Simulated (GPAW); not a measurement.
The system is Mg.

```xyz
2
Lattice="3.2093 0.0000 0.0000 -1.6046 2.7793 0.0000 0.0000 0.0000 5.2103" Properties=species:S:1:pos:R:3 pbc="T T T"
Mg    1.6047    0.9264    3.9077
Mg    0.0000    1.8529    1.3026
```

```yaml
Program: GPAW 26.7.0
Task: relaxation of cell and atoms
Functional: revPBE
Potentials_or_basis: the program's PAW data sets (release 1.2.1) made for this functional
Cutoff: 800 eV
Basis: pw
k_mesh: 10 × 10 × 5
Occupations: fermi-dirac, width 0.05 eV
Spin: no spin polarisation
```

At the start: pressure 0.5 GPa; volume 23.24 Å³/atom.

Question: Where does the relaxation end?

Answer: Over 9 steps the energy falls by 3.5 meV/atom and the volume is 23.57 Å³/atom (+1.4 %); space group P6_3/mmc (No. 194, to 0.05 Å).

The path:
```
step  energy change (eV)  largest force (eV/Å)  pressure (GPa)  volume (Å³)
   1              0.0000                0.0000            0.45        46.47
   2             -0.0004                0.0000            0.40        46.54
   3             -0.0050                0.0000           -0.65        48.07
   4             -0.0055                0.0000           -0.24        47.45
   5             -0.0059                0.0000           -0.29        47.53
   6             -0.0065                0.0000           -0.29        47.53
   7             -0.0069                0.0000           -0.18        47.38
   8             -0.0071                0.0000           -0.04        47.19
   9             -0.0071                0.0000            0.00        47.13
```

Final structure:
```cif
data_structure
_symmetry_space_group_name_H-M 'P 1'
_symmetry_Int_Tables_number 1
_cell_length_a 3.1928
_cell_length_b 3.1928
_cell_length_c 5.3392
_cell_angle_alpha 90.000
_cell_angle_beta 90.000
_cell_angle_gamma 120.000
_cell_volume 47.13
loop_
_atom_site_label
_atom_site_type_symbol
_atom_site_fract_x
_atom_site_fract_y
_atom_site_fract_z
_atom_site_occupancy
Mg1 Mg 0.66667 0.33333 0.75000 1
Mg2 Mg 0.33333 0.66667 0.25000 1
```

Caveat: the real-space grid changes only in steps as the cell moves.

Run time: the revPBE cell relaxation behind this (2 atoms in its input) took 3.7 min of wall time on one thread of Arm Neoverse V2. The host was shared with other jobs, which can slow a run.
